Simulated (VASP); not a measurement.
Here is a VASP 6.6.1 calculation.

The input INCAR:

```
SYSTEM = SrBi3
PREC     = Accurate       ! precision mode
ENCUT    = 300            ! plane-wave cutoff, eV
EDIFF    = 1E-6           ! SCF threshold, eV
ISMEAR   = 0              ! smearing method
SIGMA    = 0.03           ! smearing width, eV
LREAL    = .FALSE.        ! projectors in reciprocal space
LASPH    = .TRUE.         ! aspherical terms in the spheres
NELM     = 80             ! most SCF steps
ALGO     = Normal         ! electronic algorithm
ISIF     = 3              ! what is computed and relaxed
LWAVE    = .FALSE.        ! write WAVECAR
LCHARG   = .FALSE.        ! write CHGCAR
GGA      = PE             ! functional
IBRION   = 2              ! ionic algorithm
NSW      = 90             ! ionic steps
EDIFFG   = -0.01          ! ionic threshold
```

The input KPOINTS:

```
regular mesh
0
G
  4 4 4
  0 0 0
```

File POSCAR:

```
SrBi3
1.0
    5.0522190700      0.0000000000      0.0000000000
    0.0000000000      5.0522190700      0.0000000000
    0.0000000000      0.0000000000      5.0522190700
Sr Bi
1 3
Direct
    0.0000000000      0.0000000000      0.0000000000
    0.5000000000      0.5000000000      0.0000000000
    0.5000000000      0.0000000000      0.5000000000
    0.0000000000      0.5000000000      0.5000000000
```

Potentials or basis: VASP PAW PBE potentials, release 64 (Sr_sv, Bi).

Command:

```console
$ cat potpaw_PBE.64/Sr_sv/POTCAR potpaw_PBE.64/Bi/POTCAR > POTCAR
$ mpirun -np 1 vasp_std > vasp.out
```

(1) Predict the space group after relaxing (to 0.05 Å).

(2) Estimate the relaxed cell.

## Answers

(1) Pm-3m (No. 221).

(2) a = 5.072 Å, b = 5.072 Å, c = 5.072 Å, α = 90.00°, β = 90.00°, γ = 90.00°.

Cost: the PBE cell relaxation behind this (4 atoms in its input) needed 18 s of wall time on one MPI rank of Intel Xeon 6975P-C (Granite Rapids). The host was shared with other jobs.
